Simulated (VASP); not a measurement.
The system is TiMo.

```
Mo Ti
1.0
     1.59357   -2.36042    0.00000
     1.59357    2.36042    0.00000
     0.00000    0.00000    4.25072
Mo Ti
1 1
Direct
  0.00000 0.00000 0.00000
  0.50000 0.50000 0.50000
```

The cell comes from a database or a generator and needn't be the stable form of this composition.

| Quantity | Value |
| --- | --- |
| Program | VASP 6.6.1 |
| Task | relaxation of cell and atoms |
| Functional | LDA |
| Potentials or basis | VASP PAW LDA potentials, release 64 (Mo_sv, Ti_sv) |
| Cutoff | 600 eV |
| k mesh | 8 × 8 × 6 |
| Occupations | fermi-dirac, width 0.05 eV |
| Spin | no spin polarisation |

At the start: pressure -11.2 GPa; volume 15.99 Å³/atom.

Question: Where does the relaxation end?

Answer: Over 11 steps the energy falls by 37.7 meV/atom and the volume is 15.00 Å³/atom (-6.2 %); space group Cmmm (No. 65, to 0.05 Å).

The path:
```csv
step,energy change (eV),largest force (eV/Å),pressure (GPa),volume (Å³)
1,0.0000,0.0000,-11.24,31.98
2,0.1392,0.0000,25.24,27.06
3,-0.0737,0.0000,-0.30,30.06
4,-0.0738,0.0000,0.03,30.01
5,-0.0738,0.0000,0.27,29.97
6,-0.0753,0.0000,0.26,29.97
7,-0.0754,0.0000,0.26,29.96
8,-0.0754,0.0000,-0.41,30.07
9,-0.0754,0.0000,-0.02,30.01
10,-0.0754,0.0000,-0.01,30.00
11,-0.0754,0.0000,-0.01,30.00
```

Final structure:
```xyz
2
Lattice="1.5437 -2.3197 0.0000 1.5437 2.3197 0.0000 0.0000 0.0000 4.1892" Properties=species:S:1:pos:R:3 pbc="T T T"
Mo    3.0874    0.0000    0.0000
Ti    1.5437    0.0000    2.0946
```

The LDA cell relaxation behind this (2 atoms in its input) took 8.9 min of wall time on one MPI rank of Intel Xeon Platinum 8259CL (Skylake/Cascade Lake). Launch command: `mpirun -np 1 vasp_std > vasp.out`. The host was shared, so the time is rough.
